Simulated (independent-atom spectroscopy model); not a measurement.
## K₃Cu₂O₄: photoelectron survey

Material: K₃Cu₂O₄, density 3.456 g/cm³ (from a DFT-relaxed cell). Peak areas are calculated for a homogeneous solid (computed cross sections, dipole angular factors, TPP-2M paths, tabulated binding energies of the elements, no chemical shifts). The TPP-2M gap parameter is set to 0, which shortens the paths if the solid is an insulator. Listed are full shells bound by more than 14 eV, with kinetic energy above 150 eV and area above 1 % of the strongest (a doublet is listed only if both partners pass the cuts on binding and kinetic energy, and then whole if its stronger partner passes 1 %); Auger lines and the 2s levels of N, O and F are left out, and shallow levels are bands in real solids.

Input settings:

```yaml
task: "xps"
elements: ["K", "Cu", "O"]
counts: [3, 2, 4]
density: 3.456   # g/cm^3
photon_energy: 1486.7   # eV
source_analyser_angle: 54.7   # deg
valence_electrons: 49
tpp_gap_parameter: 0.0   # eV
```

Conditions: photon energy 1486.7 eV, 54.7° between source and analyser.

```tsv
binding energy (eV)	assignment	relative intensity
18.3	K 3p	6.8
34.8	K 3s	5.3
75.1	Cu 3p3/2	19.9
77.3	Cu 3p1/2	10.3
122.5	Cu 3s	11.4
294.6	K 2p3/2	41.8
297.3	K 2p1/2	21.4
378.6	K 2s	35.1
532.0	O 1s	52.5
932.7	Cu 2p3/2	100.0
952.3	Cu 2p1/2	50.3
1096.7	Cu 2s	26.4
```
